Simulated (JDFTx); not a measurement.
## CsH under changes of volume

One of the cells (32.401 Å³/atom); the others are scaled copies at fixed shape and fractional positions:

```
CELL_PARAMETERS angstrom
0.00000 3.18800 3.18800
3.18800 0.00000 3.18800
3.18800 3.18800 0.00000
ATOMIC_POSITIONS crystal
Cs 0.00000 0.00000 0.00000
H 0.50000 0.50000 0.50000
```

- Program: JDFTx 1.7.0 (patched build)
- Functional: PBEsol
- Potentials or basis: PseudoDojo-SR-PBEsol-0.4.1-standard with smoothed tails
- Cutoff: 980 eV
- Density cutoff: 7837 eV
- k mesh: 7 × 7 × 7
- Occupations: fermi-dirac, width 0.05 eV
- Spin: no spin polarisation

| volume (Å³/atom) | energy over the lowest point (meV/atom) | pressure (GPa) | gap on the mesh (eV) |
| --- | --- | --- | --- |
| 30.457 | 0.00 | 0.0 | 2.34 |
| 31.105 | 0.33 | -0.2 | 2.37 |
| 31.753 | 1.45 | -0.4 | 2.39 |
| 32.401 | ? | ? | ? |
| 33.049 | 5.78 | -0.7 | 2.43 |
| 33.697 | 8.86 | -0.8 | 2.45 |
| 34.345 | 12.47 | -1.0 | 2.46 |

Task: What does the run at 32.401 Å³/atom give?

Result: Energy over the lowest point 3.29 meV/atom; pressure -0.5 GPa; gap on the mesh 2.41 eV.

Worked out: A Birch-Murnaghan fit of order 3 (a polynomial in V^(-2/3)) to the other rows has its minimum at 30.53 Å³/atom with B0 = V·E''(V) = 10.1 GPa and B' = 3.7. It gives 3.29 meV/atom at 32.401 Å³/atom, against the run's 3.29, and -dE/dV = -0.5 GPa, against -0.5. A straight line through the other rows of the gap, of slope 1 eV per unit of ln V (its deformation potential), gives 2.41 eV, against the run's 2.41.

Energies are extrapolated to zero smearing.

Caveats: spin-orbit coupling is left out, which moves the levels of the heavy elements; an odd mesh through Γ misses points on the zone boundary, where band edges often lie.

Timing: 7 timed runs behind this (PBEsol equation of state; inputs of 2 atoms) took 47 to 57 s of wall time each (median 54 s), on one thread of Intel Xeon 6975P-C (Granite Rapids). Launch command: `jdftx -c 1 -i CsH.in -o CsH.out`. The hosts were shared with other jobs, which can slow a run.
